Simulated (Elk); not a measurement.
# Momentum density of Mg (P6_3/mmc)

```yaml
crystal:
  lattice:
    - [3.20930, 0.00000, 0.00000]
    - [-1.60465, 2.77934, 0.00000]
    - [0.00000, 0.00000, 5.21030]
  atoms:
    - { symbol: Mg, position: [0.33333, 0.66667, 0.25000] }
    - { symbol: Mg, position: [0.66667, 0.33333, 0.75000] }
```

Unless marked otherwise, the numbers come from LDA, all-electron APW+lo in Elk 11.2.3 with local patches, scalar-relativistic. k mesh 10×10×6, Fermi-Dirac smearing of 0.027 eV, RKmax 7.5. Cell and positions are as listed in the database, not relaxed.

The momentum density of the 20 electrons in bands (cores left out) is summed up to 8 bohr⁻¹ and integrated over planes: J(p) = ∬ ρ(p) d²p⊥, in electrons a cell per bohr⁻¹, impulse approximation, no correlation correction.

Task: What are the directional profiles (Cartesian directions)?

Result: 

```
p (bohr⁻¹)   J[x]   J[y]   J[z]
      0.00  7.518  7.506  7.663
      0.25  7.060  7.098  7.060
      0.50  5.517  5.545  5.532
      0.75  3.446  3.521  3.397
      1.00  3.090  3.082  3.084
      1.25  2.725  2.706  2.710
      1.50  2.328  2.332  2.330
      1.75  1.943  1.964  1.965
      2.00  1.627  1.628  1.625
      2.25  1.345  1.339  1.338
      2.50  1.096  1.087  1.089
      2.75  0.879  0.884  0.882
      3.00  0.712  0.716  0.716
      3.25  0.581  0.580  0.580
      3.50  0.475  0.472  0.472
      3.75  0.384  0.383  0.383
      4.00  0.310  0.312  0.312
```

Task: How many electrons have |p| along the first direction under 4 bohr⁻¹?

Result: Twice the area under J[x] is 18.56 (the cutoff trims the planes, and the coarse grid in p adds an error of a per cent or so) of 20; the rest lies at higher momentum, in the tails that orthogonality to the cores and any tightly bound shells give, or beyond the cutoff.

Limits of these numbers: this read-out of Elk was held against a second program or published values on a few crystals only; momentum cutoff trims the tails of tight shells; anisotropy of a metal carries mesh noise.

Run time: the Elk run behind this (2 atoms in its input, one SCF iteration) took 72 s (wall time) on one thread of Arm Neoverse V1. Command: `OMP_NUM_THREADS=1 elk`. The host was shared, so the time is rough.
